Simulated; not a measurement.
## KSrCO3F: Field gradients at the nuclei

The cell is a measured structure from the Crystallography Open Database (COD) whose atoms were relaxed with PBE, the cell held.

```xyz
7
Lattice="5.2598 0.0000 0.0000 -2.6299 4.5551 0.0000 0.0000 0.0000 4.6956" Properties=species:S:1:pos:R:3 pbc="T T T"
K     0.0000    0.0000    0.0000
Sr    2.6299    1.5184    2.3478
C     0.0000    3.0367    2.3478
O     1.1236    3.6854    2.3478
O     0.0000    1.7394    2.3478
O    -1.1236    3.6854    2.3478
F     2.6299    1.5184    0.0000
```

Sites (sets of like atoms) are named by element and the number of their first atom in this list.

Computed with an electronic-structure code: DFT, PBE, plane waves and PAW, scalar-relativistic, 420 eV cutoff, Γ-centred 4×4×4 k-points, Fermi–Dirac smearing 0.02 eV.

C_Q = eQV_zz/h, which is 24.18 MHz for Q = 1 b and V_zz = 10²¹ V/m²; η = (V_xx − V_yy)/V_zz.

K-41: I = 3/2, Q = 73.40 mb; 87Sr: I = 9/2, Q = 305.0 mb; 17O: I = 5/2, Q = -25.58 mb. Nuclear quadrupole moments: year-2017 set (Pyykkö).

Problem. Give the quadrupolar parameters of the distinct sites.

Solution. 

```
site  atoms (order as listed)                                        first shell  V_zz (10²¹ V/m²)     η  C_Q (MHz)
   K                        1                       6 O at 2.92 Å, 3 F at 3.04 Å             -1.89  0.00      -3.35
  Sr                        2                       2 F at 2.35 Å, 6 O at 2.64 Å             -2.96  0.00      -21.9
   C                        3                                      3 O at 1.30 Å              2.69  0.00          –
   O                  4, 5, 6  1 C at 1.30 Å; also 2 Sr at 2.64 Å, 2 K at 2.92 Å             10.98  0.95      -6.79
   F                        7     2 Sr at 2.35 Å, angle 180°; also 3 K at 3.04 Å             -0.68  0.00          –
```

An axis of threefold or higher order runs through K, Sr, C and F, so V_zz lies along it and η is zero.

C, F have no stable isotope with a ground-state quadrupole moment in the table, so no C_Q is given.

Without spin–orbit coupling (the program notes it for Sr) the gradients can shift by some per cent, and by up to a factor of two, as the program warns. Where η is near 1 the sign of V_zz means little.

Time and hardware: the run behind this (7 atoms in its input) took 19 s of wall time on one thread of Intel Xeon Platinum 8259CL (Skylake/Cascade Lake). Command: `dft run input.yaml --threads 1 --pin off --max-ram 3072MiB --backend cpu --events-out ev --progress --plain --runs-dir out`. The host was shared with other jobs. The program was a development build.
